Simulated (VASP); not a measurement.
CoTe:

```
CELL_PARAMETERS angstrom
3.88600 0.00000 0.00000
-1.94300 3.36537 0.00000
0.00000 0.00000 5.36000
ATOMIC_POSITIONS crystal
Co 0.00000 0.00000 0.00000
Co 0.00000 0.00000 0.50000
Te 0.33333 0.66667 0.25000
Te 0.66667 0.33333 0.75000
```

Base run:

- Program: VASP 6.6.1
- Functional: PBEsol
- Potentials or basis: VASP PAW PBE potentials, release 64 (Co, Te)
- Cutoff: 520 eV
- k mesh: 7 × 7 × 4
- Occupations: gaussian, width 0.05 eV
- Spin: collinear spin, antiferromagnetic start
- Starting moments: [2.0, -2.0, 0.0, 0.0] μB
- Hubbard terms: Co d U = 4 eV

Its results: band gap on the k mesh none (metal or under the smearing width); pressure 4.9 GPa; net moment 0.00 μB per cell; site moments Co +1.46, -1.46; Te +0.00 μB.

**Question.** The run is repeated on the same cell with these changes: spin from collinear spin, antiferromagnetic start to collinear spin, ferromagnetic start; moments at the start from [2.0, -2.0, 0.0, 0.0] to [2.0, 2.0, 0.0, 0.0]. What comes out?

**Answer.** Band gap on the k mesh none (metal or under the smearing width); pressure 6.1 GPa; net moment 2.37 μB per cell; site moments Co +1.45; Te -0.18 μB.

Caveats: the PAW data sets were made with another functional, which shifts forces and pressure a little; the U is typed as a test and isn't derived for this compound.

Timing: of two timed runs behind this (PBEsol+U single point; inputs of 4 atoms), the shorter needed 2.8 min of wall time and the longer 3.2 min, on one MPI rank of AMD EPYC 7R43 (Zen 3). Launch command: `mpirun -np 1 vasp_std > vasp.out`. The hosts were shared with other jobs, which can slow a run.
